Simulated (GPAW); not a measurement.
# NaCl (Pm-3m) in GPAW: settings compared, part 2 of 2

GPAW 26.7.0.

## 4. Equation of state, r2SCAN

Contents of run.py:

```python
from ase import Atoms
from ase.eos import EquationOfState
from ase.io import Trajectory
from ase.units import GPa
from gpaw import GPAW, PW

atoms = Atoms(['Cl', 'Na'],
              cell=[[3.50219, 0.0, 0.0],
                    [0.0, 3.50219, 0.0],
                    [0.0, 0.0, 3.50219]],
              scaled_positions=[[0.5, 0.5, 0.5],
                                [0.0, 0.0, 0.0]],
              pbc=True)

traj = Trajectory('eos.traj', 'w')
volumes, energies = [], []
for x in [0.94, 0.96, 0.98, 1.0, 1.02, 1.04, 1.06]:
    a = atoms.copy()
    a.set_cell(atoms.cell * x**(1 / 3), scale_atoms=True)
    calc = GPAW(mode=PW(800),
                xc='MGGA_X_R2SCAN+MGGA_C_R2SCAN',
                kpts={'size': (6, 6, 6), 'gamma': True},
                occupations={'name': 'fermi-dirac', 'width': 0.05},
                nbands=15,
                convergence={'density': 1e-05, 'energy': 1e-05},
                maxiter=150,
                txt=f'eos-{x:.2f}.txt')
    a.calc = calc
    energies.append(a.get_potential_energy(force_consistent=True))
    volumes.append(a.get_volume())
    p = -a.get_stress()[:3].mean() / GPa
    calc.write(f'eos-{x:.2f}.gpw')
    traj.write(a)
    print(f'{x:.2f} {volumes[-1]:10.4f} A^3 {energies[-1]:14.6f} eV {p:9.3f} GPa', flush=True)

v0, e0, B = EquationOfState(volumes, energies, eos='birchmurnaghan').fit()
print(f'V0 = {v0:.4f} A^3, E0 = {e0:.6f} eV, B0 = {B / GPa:.2f} GPa')
```

Potentials or basis: GPAW PAW data sets (gpaw-data 1.2.1), pw.

Run with:

```console
> OMP_NUM_THREADS=1 python run.py
```

The program printed:

```text
__  _  _
 | _ |_)|_||  |
 |__||  | ||/\| - 26.7.0

Input parameters:
  mode=PW(ecut=800.0),
  convergence={'density': 1e-05, 'energy': 1e-05},
  kpts=MonkhorstPack(size=(6, 6, 6), gamma=True),
  maxiter=150,
  nbands=15,
  occupations=Occupations(name='fermi-dirac', width=0.05),
  xc=XC(name='MGGA_X_R2SCAN+MGGA_C_R2SCAN')

Diagonalizing LCAO Hamiltonian
Converting LCAO to pw mode
   .-------.
  /|       |
 * |       |
 | |  Cl   |
 | .-------.
 |/       /
 Na------*

Atoms  # Å, Bohr magnetons
|   | symbol |        x |        y |        z |    initial magnetic moments |
|---|--------|----------|----------|----------|-----------------------------|
| 0 |     Cl | 1.715348 | 1.715348 | 1.715348 | ( 0.0000,  0.0000,  0.0000) |
| 1 |     Na | 0.000000 | 0.000000 | 0.000000 | ( 0.0000,  0.0000,  0.0000) |

Unit cell  # Å
| periodic |        x |        y |        z |  lengths |    angles |
|----------|----------|----------|----------|----------|-----------|
|      yes | 3.430697 | 0.000000 | 0.000000 | 3.430697 | 90.000000 |
|      yes | 0.000000 | 3.430697 | 0.000000 | 3.430697 | 90.000000 |
|      yes | 0.000000 | 0.000000 | 3.430697 | 3.430697 | 90.000000 |

Number of symmetries: 48
Symmetry operations  # r_c * U_cc + t_c -> r_c
|    | kind |            matrix            |
|----|------|------------------------------|
|  0 |  E   |  1, 0, 0,  0, 1, 0,  0, 0, 1 |
|  1 |  σ   |  1, 0, 0,  0, 1, 0,  0, 0,-1 |
|  2 |  σ   |  1, 0, 0,  0, 0, 1,  0, 1, 0 |
|  3 |  C4  |  1, 0, 0,  0, 0, 1,  0,-1, 0 |
|  4 |  C4  |  1, 0, 0,  0, 0,-1,  0, 1, 0 |
|  5 |  σ   |  1, 0, 0,  0, 0,-1,  0,-1, 0 |
|  6 |  σ   |  1, 0, 0,  0,-1, 0,  0, 0, 1 |
|  7 |  C2  |  1, 0, 0,  0,-1, 0,  0, 0,-1 |
|  8 |  σ   |  0, 1, 0,  1, 0, 0,  0, 0, 1 |
|  9 |  C2  |  0, 1, 0,  1, 0, 0,  0, 0,-1 |
| 10 |  C3  |  0, 1, 0,  0, 0, 1,  1, 0, 0 |
| 11 |  S6  |  0, 1, 0,  0, 0, 1, -1, 0, 0 |
| 12 |  S6  |  0, 1, 0,  0, 0,-1,  1, 0, 0 |
| 13 |  C3  |  0, 1, 0,  0, 0,-1, -1, 0, 0 |
| 14 |  C4  |  0, 1, 0, -1, 0, 0,  0, 0, 1 |
| 15 |  S4  |  0, 1, 0, -1, 0, 0,  0, 0,-1 |
| 16 |  C3  |  0, 0, 1,  1, 0, 0,  0, 1, 0 |
| 17 |  S6  |  0, 0, 1,  1, 0, 0,  0,-1, 0 |
| 18 |  σ   |  0, 0, 1,  0, 1, 0,  1, 0, 0 |
| 19 |  C4  |  0, 0, 1,  0, 1, 0, -1, 0, 0 |
| 20 |  C2  |  0, 0, 1,  0,-1, 0,  1, 0, 0 |
| 21 |  S4  |  0, 0, 1,  0,-1, 0, -1, 0, 0 |
| 22 |  S6  |  0, 0, 1, -1, 0, 0,  0, 1, 0 |
| 23 |  C3  |  0, 0, 1, -1, 0, 0,  0,-1, 0 |
| 24 |  S6  |  0, 0,-1,  1, 0, 0,  0, 1, 0 |
| 25 |  C3  |  0, 0,-1,  1, 0, 0,  0,-1, 0 |
| 26 |  C4  |  0, 0,-1,  0, 1, 0,  1, 0, 0 |
| 27 |  σ   |  0, 0,-1,  0, 1, 0, -1, 0, 0 |
| 28 |  S4  |  0, 0,-1,  0,-1, 0,  1, 0, 0 |
[... 111 lines left out ...]
    |    d |        |       0.000 |    1.238 |

    Using partial waves for Na as LCAO basis

Reference energy: -16973.559893  # eV

eigensolver:
  PPCG
  Converge bands: occupied
  niter=2

density mixing:
  MSR1-Mixer
  Pratt-step length: 0.05
  Maximum mixing coefficient: 0.75
  Old densities: 10
  SVD Regularization: 0.005
  Good broyden scale: 1.0
  Trust region scale: 1.0
  Backstep threshold: 4.0
  History deletion threshold: 6.0
  Fourier metric: weight=20.0, sigma=0.015

occupation numbers:
  Fermi-Dirac:
    width: 0.0500  # eV

poisson solver:
  ecut: 6400.0  # eV

xc functional:
  name: MGGA_X_R2SCAN+MGGA_C_R2SCAN with 2 nearest neighbor stencil

convergence criteria:
- Maximum integral of absolute [dens]ity change: 1e-05 electrons / valence electron
- Maximum [total energy] change in last 3 cyles: 1e-05 eV / valence electron
- Maximum integral of absolute [eigenst]ate change: 4e-08 eV^2 / valence electron
maximum number of iterations: 150

SCF iterations
|iter     | |      energy | eigst |  dens |
|---------|-|-------------|-------|-------|
|iter:   1| |  -14.833102 | -0.64 |       |
|iter:   2| |  -13.302271 | -1.45 | -1.36 |
|iter:   3| |-20418.828409 | +3.26 | -1.32 |
|iter:   4| |   14.336878 | +1.73 | +1.05 |
|iter:   5| |  -12.950606 | +1.30 | -0.43 |
|iter:   6| |  -13.241742 | -0.44 | -1.70 |
|iter:   7| |  -13.229813 | -2.37 | -1.76 |
|iter:   8| |  -13.230749 | -3.57 | -2.12 |
|iter:   9| |  -13.230634 | -4.48 | -2.62 |
|iter:  10| |  -13.230614c| -5.70 | -3.16 |
|iter:  11| |  -13.230614c| -7.34 | -4.27 |
|iter:  12| |  -13.230614c| -7.45c| -4.57 |
|iter:  13| |  -13.230614c| -8.34c| -5.08c|

Converged in 13 steps
Energy contributions relative to reference atoms: (reference = -16973.559893)

Energy contributions:
  Kinetic:           7.927136
  Coulomb:          -6.978761
  Zero:             -0.048288
  External:          0.000000
  Xc:              -14.130701
  Entropy:          -0.000000
  Spinorbit:         0.000000
  ----------------------------
  Free energy:     -13.230614
  Extrapolated:    -13.230614

dipole moment: (-3.174029, -3.174029, -3.174029)  # |e|*Ang

Fermi level: 4.833
Eigenvalues  # (at kpt = [0.000, 0.000, 0.000])
| band index |      eig [eV] | occ [0-2] |
|------------|---------------|-----------|
|          0 |       -22.025 |     2.000 |
|          1 |       -22.025 |     2.000 |
|          2 |       -22.025 |     2.000 |
|          3 |       -13.472 |     2.000 |
|          4 |         0.161 |     2.000 |
|          5 |         0.161 |     2.000 |
|          6 |         0.161 |     2.000 |
|          7 |         5.739 |     0.000 |
|          8 |         9.830 |     0.000 |
|          9 |         9.830 |     0.000 |
|         10 |        17.287 |     0.000 |
|         11 |        17.287 |     0.000 |
|         12 |        17.288 |     0.000 |
|         13 |        18.330 |     0.000 |
|         14 |        18.330 |     0.000 |

Gap: 5.021 eV
Transition (v -> c):
  (s=0, k=16, n=6, [0.50, 0.50, 0.00]) -> (s=0, k=0, n=7, [0.00, 0.00, 0.00])
Direct/indirect transitions are different
Direct gap: 5.578 eV
Transition at: (s=0, k=0, n=6, [0.00, 0.00, 0.00])

Stress tensor  # eV/Ang^3
|         x |         y |         z |
|-----------|-----------|-----------|
| -0.005374 |  0.000000 |  0.000000 |
|  0.000000 | -0.005374 |  0.000000 |
|  0.000000 |  0.000000 | -0.005374 |

# Writing to eos-0.94.gpw (mode='')
```

eos-0.96.txt:

```text
SCF iterations
|iter     | |      energy | eigst |  dens |
|---------|-|-------------|-------|-------|
|iter:   1| |  -14.851887 | -0.65 |       |
|iter:   2| |  -13.306096 | -1.45 | -1.35 |
|iter:   3| |-21053.318901 | +3.29 | -1.31 |
|iter:   4| |   14.775414 | +1.72 | +1.06 |
|iter:   5| |  -12.971064 | +1.31 | -0.42 |
[... 47 lines left out ...]
Transition (v -> c):
  (s=0, k=16, n=6, [0.50, 0.50, 0.00]) -> (s=0, k=0, n=7, [0.00, 0.00, 0.00])
Direct/indirect transitions are different
Direct gap: 5.477 eV
Transition at: (s=0, k=0, n=6, [0.00, 0.00, 0.00])

Stress tensor  # eV/Ang^3
|         x |         y |         z |
|-----------|-----------|-----------|
| -0.001143 |  0.000000 |  0.000000 |
|  0.000000 | -0.001143 |  0.000000 |
|  0.000000 |  0.000000 | -0.001143 |

# Writing to eos-0.96.gpw (mode='')
```

It took 5.6 min on 1 thread of Arm Neoverse V1, shared host; peak memory 0.46 GiB.

What came out:

| Property | Result |
| --- | --- |
| Equilibrium volume | 20.77 Å³/atom (rough: see the caveat) |
| Bulk modulus | 30 GPa (rough) |

Energy against volume, from the lowest point:
```csv
volume (Å³/atom),energy (meV/atom)
20.189,1.46
20.619,0.00
21.048,0.23
21.478,1.99
21.907,5.10
22.337,9.40
22.766,14.76
```

Caveat: the PAW data sets were made with another functional, which shifts forces and pressure a little.
